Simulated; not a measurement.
Crystal: Br.

```
Br
1.0
     3.36325   -2.32255    0.00000
     3.36325    2.32255    0.00000
     0.00000    0.00000    8.70230
Br
4
Direct
  0.36510 0.63490 0.39010
  0.13490 0.86510 0.89010
  0.63490 0.36510 0.60990
  0.86510 0.13490 0.10990
```

```yaml
Program: an electronic-structure code
Task: relaxation of cell and atoms
Functional: RPBE
Potentials_or_basis: built-in PAW
Cutoff: "420 eV (not typed: the program's choice for these potentials)"
k_mesh: 7 × 7 × 3
Occupations: fermi-dirac, width 0.05 eV
Spin: no spin polarisation
```

At the start: volume 33.99 Å³/atom.

Problem. Where does the relaxation end?

Solution. It ends after 18 steps and the volume is 54.35 Å³/atom (+59.9 %); space group Cmce (No. 64, to 0.05 Å).

The path:
| step | energy change (eV) | largest force (eV/Å) | volume (Å³) |
| --- | --- | --- | --- |
| 1 | 0.0000 | 0.8513 | 135.95 |
| 2 | -0.2002 | 0.0593 | 150.54 |
| 3 | -0.2812 | 0.0750 | 162.01 |
| 4 | -0.3294 | 0.0498 | 173.78 |
| 5 | -0.3478 | 0.0068 | 183.60 |
| 6 | -0.3482 | 0.0043 | 185.71 |
| 7 | -0.3483 | 0.0014 | 186.30 |
| 8 | -0.3483 | 0.0013 | 187.10 |
| 9 | -0.3723 | 0.0007 | 187.10 |
| 10 | -0.3892 | 0.1281 | 197.34 |
| 11 | -0.4004 | 0.1133 | 205.84 |
| 12 | -0.4061 | 0.0136 | 213.03 |
| 13 | -0.4069 | 0.0038 | 212.91 |
| 14 | -0.4071 | 0.0020 | 211.34 |
| 15 | -0.4101 | 0.0018 | 211.34 |
| 16 | -0.4115 | 0.0093 | 212.25 |
| 17 | -0.4124 | 0.0029 | 217.39 |
| 18 | -0.4125 | 0.0028 | 217.39 |

Final structure:
```
Br
1.0
     4.82992   -2.47519    0.00000
     4.82992    2.47519    0.00000
     0.00000    0.00000    9.09213
Br
4
Direct
  0.38087 0.61913 0.38836
  0.11913 0.88087 0.88836
  0.61913 0.38087 0.61164
  0.88087 0.11913 0.11164
```

Caveat: the volume moved by over 15 %; the plane-wave basis is chosen anew once the cell has moved, so the energies of steps on either side of that aren't comparable; the volume moved by +60 % from the deposited cell, more than functionals usually miss; the PAW data sets come from PBE, with cores solved anew for the run's functional, which leaves a small shift of forces and pressure.

Time and hardware: the RPBE cell relaxation behind this (4 atoms in its input) needed 25 s of wall time on 2 threads of Intel Xeon 6975P-C (Granite Rapids), with a peak memory of 0.56 GiB. Command: `dft run input.yaml --threads 2 --pin off --max-ram 5632MiB --backend cpu --events-out ev --progress --plain --runs-dir out`. The host was shared, so the time is rough. The program was a development build.
